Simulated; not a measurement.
**Response of ZnSe to small distortions**

```
CELL_PARAMETERS angstrom
0.00000 2.83380 2.83380
2.83380 0.00000 2.83380
2.83380 2.83380 0.00000
ATOMIC_POSITIONS crystal
Zn 0.00000 0.00000 0.00000
Se 0.75000 0.75000 0.75000
```

Atom numbers follow the list: Zn1, Se2.

The cell is COD entry 9008857, as deposited and not checked against the literature; nothing was relaxed.

Level of theory: DFT, PBE, all-electron PAW with datasets made for the crystal, scalar-relativistic.

Numerical set-up: a Γ-centred 8×8×8 k mesh, Fermi–Dirac smearing of 0.03 eV, cutoff 220 eV (chosen by the program for this cell), no spin polarisation.

The unchanged cell is at 2.12 GPa, so energy changes include a term −P ΔV where the volume moves.

Semilocal functionals give too small gaps.

x, y and z are the Cartesian axes of the cell as listed; fractional coordinates follow a strain, and an engineering shear is twice the off-diagonal strain component.

Vzz stands for the principal value of largest size of the field-gradient tensor, whatever its axis.

Q: With this change (equal xy, yz and zx engineering shear strains of +2 %), what becomes of the energy and stress and forces and field gradients and gap?

A: Energy change +5 meV/atom; stress change (xx, yy, zz, yz, xz, xy) 0.11, 0.11, 0.11, -1.12, -1.12, -1.12 GPa, compression positive; change of the force on Zn1 (-0.101, -0.101, -0.101) eV/Å; Vzz in 10²¹ V/m²: Zn1 0 → 1.13 (η = 0.00), Se2 0 → 1.27 (η = 0.00); gap on the k mesh 1.29 → 1.25 eV.

With x and y strained by +3 %, z held: energy change -1 meV/atom; stress change (xx, yy, zz, yz, xz, xy) -3.77, -3.77, -2.79, 0.00, 0.00, 0.00 GPa, compression positive; Vzz in 10²¹ V/m²: Zn1 0 → 0.49 (η = 0.00), Se2 0 → -1.22 (η = 0.00); gap on the k mesh 1.29 → 0.99 eV.

Q: With this change (atom 2 (Se) moved by (0.0354, 0.0354, 0.0000) Å), what becomes of the energy and stress and forces and field gradients and gap?

A: Energy change +3 meV/atom; stress change (xx, yy, zz, yz, xz, xy) 0.06, 0.06, 0.09, 0.71, 0.71, 0.09 GPa, compression positive; change of the force on Se2 (-0.199, -0.199, -0.026) eV/Å; Vzz in 10²¹ V/m²: Zn1 0 → -1.09 (η = 0.96), Se2 0 → -1.16 (η = 0.91); gap on the k mesh 1.29 → 1.24 eV.

With equal xy, yz and zx engineering shear strains of -2 %: energy change +5 meV/atom; stress change (xx, yy, zz, yz, xz, xy) 0.12, 0.12, 0.12, 1.23, 1.23, 1.23 GPa, compression positive; change of the force on Zn1 (0.130, 0.130, 0.130) eV/Å; Vzz in 10²¹ V/m²: Zn1 0 → -1.13 (η = 0.00), Se2 0 → -1.26 (η = 0.00); gap on the k mesh 1.29 → 1.23 eV.

Q: With this change (equal xy, yz and zx engineering shear strains of +1 %), what becomes of the energy and stress and forces and field gradients and gap?

A: Energy change +1 meV/atom; stress change (xx, yy, zz, yz, xz, xy) 0.03, 0.03, 0.03, -0.57, -0.57, -0.57 GPa, compression positive; change of the force on Zn1 (-0.054, -0.054, -0.054) eV/Å; Vzz in 10²¹ V/m²: Zn1 0 → 0.57 (η = 0.00), Se2 0 → 0.63 (η = 0.00); gap on the k mesh 1.29 → 1.27 eV.

With equal xy, yz and zx engineering shear strains of +3 %: energy change +11 meV/atom; stress change (xx, yy, zz, yz, xz, xy) 0.26, 0.26, 0.26, -1.64, -1.64, -1.64 GPa, compression positive; change of the force on Zn1 (-0.142, -0.142, -0.142) eV/Å; Vzz in 10²¹ V/m²: Zn1 0 → 1.69 (η = 0.00), Se2 0 → 1.91 (η = 0.00); gap on the k mesh 1.29 → 1.22 eV.

Q: With this change (equal xy, yz and zx engineering shear strains of -3 %), what becomes of the energy and stress and forces and field gradients and gap?

A: Energy change +12 meV/atom; stress change (xx, yy, zz, yz, xz, xy) 0.28, 0.28, 0.28, 1.90, 1.90, 1.90 GPa, compression positive; change of the force on Zn1 (0.208, 0.208, 0.208) eV/Å; Vzz in 10²¹ V/m²: Zn1 0 → -1.70 (η = 0.00), Se2 0 → -1.89 (η = 0.00); gap on the k mesh 1.29 → 1.21 eV.

Q: With this change (equal xy, yz and zx engineering shear strains of -1 %), what becomes of the energy and stress and forces and field gradients and gap?

A: Energy change +1 meV/atom; stress change (xx, yy, zz, yz, xz, xy) 0.03, 0.03, 0.03, 0.60, 0.60, 0.60 GPa, compression positive; change of the force on Zn1 (0.061, 0.061, 0.061) eV/Å; Vzz in 10²¹ V/m²: Zn1 0 → -0.57 (η = 0.00), Se2 0 → -0.63 (η = 0.00); gap on the k mesh 1.29 → 1.26 eV.

Q: What force constant does this one finite step give for Se2 along its displacement (all its periodic images move with it)?

A: k = −ΔF·u/|u|² = 5.63 eV/Å², so the force pulls the atom back.

Cost: 9 timed runs behind this (inputs of 2 atoms) took 13 to 37 s of wall time each (median 15 s), on one thread of Arm Neoverse V2 or Intel Xeon Platinum 8259CL (Skylake/Cascade Lake), where recorded. Launch command of the longest: `dft run input.yaml --threads 1 --pin off --max-ram 2048MiB --backend cpu --events-out ev --progress --plain --runs-dir out`. Some hosts were shared, and the program was a development build.
